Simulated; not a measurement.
**NiI2: magnetic order and moments**

One table from this session's results is given with a row withheld; the runs are named, their logs left out.

Method: DFT PBE, scalar-relativistic, plane waves, PAW.

3 further runs of the same task are left out: 3 that didn't finish. Runs told in other sessions of the task aren't counted.

## Starting point

The structure is trigonal, space group R-3m (No. 166). Conventional cell: a = 3.895 Å, b = 3.895 Å, c = 19.630 Å, α = 90.00°, β = 90.00°, γ = 120.00°. Around Ni (site symmetry -3m) lie 6 I at 2.78 Å. I (site symmetry 3m) is surrounded by 3 Ni at 2.78 Å.

Coordinates:

```cif
data_structure
_symmetry_space_group_name_H-M 'R-3m:H'
_symmetry_Int_Tables_number 166
_cell_length_a 3.8950
_cell_length_b 3.8950
_cell_length_c 19.6300
_cell_angle_alpha 90.000
_cell_angle_beta 90.000
_cell_angle_gamma 120.000
_cell_volume 257.91
loop_
_atom_site_label
_atom_site_type_symbol
_atom_site_symmetry_multiplicity
_atom_site_Wyckoff_symbol
_atom_site_fract_x
_atom_site_fract_y
_atom_site_fract_z
_atom_site_occupancy
Ni1 Ni 3 a 0.00000 0.00000 0.00000 1
I1 I 6 c 0.33333 0.66667 0.91667 1
```

The structure comes from the Crystallography Open Database; it is used as listed.

Set-up of the first run:

Contents of input.yaml:

```yaml
crystal:
  lattice:
    - [1.9475002278, 1.1243897808, 6.54333]
    - [-1.9475002278, 1.1243897808, 6.54333]
    - [0.0, -2.2487795616, 6.54333]
  atoms:
    - { symbol: Ni, position: [0.0, 0.0, 0.0], spin: 2.0 }
    - { symbol: I, position: [0.25, 0.25, 0.25] }
    - { symbol: I, position: [0.75, 0.75, 0.75] }
basis:
  ecutwfc: 420
kpoints:
  mp_grid: { grid: [6, 6, 6] }
hamiltonian:
  xc: pbe
scf:
  occupations: { method: gaussian, width: 0.1 }
output:
  forces: true
  stress: true
  eigenvalues: true
  populations: true
magnetization:
  spin_polarized: true
```

Launch:

```
> dft run input.yaml --threads 1 --pin off --max-ram 2560MiB --backend cpu --events-out ev --progress --plain --runs-dir out
```

Among the steps run: Probe: one point at the start; The base run, for reference; Magnetic start: no spin polarisation; Start: ferromagnetic; Start: large parallel starting moments; Magnetic start: antiferromagnetic, doubled cell, propagation vector (0, 0, 1/2); Start: antiferromagnetic, doubled cell, propagation vector (1/2, 1/2, 1/2); Magnetic start: small parallel starting moments.

One table of the session follows, with a row left open; its other results are not shown here.

It belongs to the step «The magnetic starts in order of energy». 

| start | energy above the lowest (meV/atom) | pressure (GPa) |
| --- | --- | --- |
| antiferromagnetic, doubled cell, propagation vector (1/2, 1/2, 1/2) | 0.00 | -0.5 |
| antiferromagnetic, doubled cell, propagation vector (0, 0, 1/2) | ? | ? |
| ferromagnetic | 12.4 | -0.2 |
| large parallel starting moments | 12.4 | -0.2 |
| small parallel starting moments | 12.4 | -0.2 |
| no spin | 111 | -2.6 |

**Question.** Estimate the row for antiferromagnetic, doubled cell, propagation vector (0, 0, 1/2).

The run gave: energy above the lowest (meV/atom): 8.35; pressure (GPa): -0.5. In the column «energy above the lowest (meV/atom)» it lies between antiferromagnetic, doubled cell, propagation vector (1/2, 1/2, 1/2) (0.00) and ferromagnetic (12.4).

Limits of these values: Only these starts were tried, so a lower state is not ruled out. Warnings in the runs' records: slots ram shed.

Run times: 8 of the runs behind this (PBE single point; inputs of 3 to 6 atoms) took 13 s to 3.6 min of wall time each (median 71 s), on one thread of Intel Xeon Platinum 8581C (Emerald Rapids). The hosts were shared, and the program was a development build.
